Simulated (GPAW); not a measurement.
The system is SnSb (Stistaite).

```
Sb Sn
1.0
     2.15341    1.24327    3.57375
    -2.15341    1.24327    3.57375
     0.00000   -2.48655    3.57375
Sb Sn
1 1
Cartesian
  0.0000 0.0000 5.3606
  0.0000 0.0000 0.0000
```

| Property | Result |
| --- | --- |
| Program | GPAW 26.7.0 |
| Task | relaxation of cell and atoms |
| Functional | PBEint |
| Potentials or basis | PAW data sets generated in the run's folder for this functional |
| Cutoff | 600 eV |
| Basis | pw |
| k mesh | 5 × 5 × 5 |
| Occupations | fermi-dirac, width 0.05 eV |
| Spin | no spin polarisation |

At the start: pressure -1.0 GPa; volume 28.70 Å³/atom.

**Question.** How do energy, volume and symmetry change on relaxing?

**Answer.** Over 5 steps the energy falls by 2.3 meV/atom and the volume is 28.20 Å³/atom (-1.7 %); space group Fm-3m (No. 225, to 0.05 Å).

The path:
```csv
step,energy change (eV),largest force (eV/Å),pressure (GPa),volume (Å³)
1,0.0000,0.0000,-0.99,57.41
2,-0.0014,0.0000,-0.79,57.19
3,-0.0041,0.0000,0.13,56.28
4,-0.0041,0.0000,0.11,56.30
5,-0.0046,0.0000,-0.01,56.41
```

Final structure:
```cif
data_structure
_symmetry_space_group_name_H-M 'P 1'
_symmetry_Int_Tables_number 1
_cell_length_a 4.3053
_cell_length_b 4.3053
_cell_length_c 4.3053
_cell_angle_alpha 59.986
_cell_angle_beta 59.986
_cell_angle_gamma 59.986
_cell_volume 56.41
loop_
_atom_site_label
_atom_site_type_symbol
_atom_site_fract_x
_atom_site_fract_y
_atom_site_fract_z
_atom_site_occupancy
Sb1 Sb 0.50000 0.50000 0.50000 1
Sn1 Sn 0.00000 0.00000 0.00000 1
```

Caveat: the real-space grid changes only in steps as the cell moves.

A run of the PBEint cell relaxation behind this (2 atoms in its input) took 65 s of wall time on one thread of Arm Neoverse V2. The host was shared, so the time is rough.
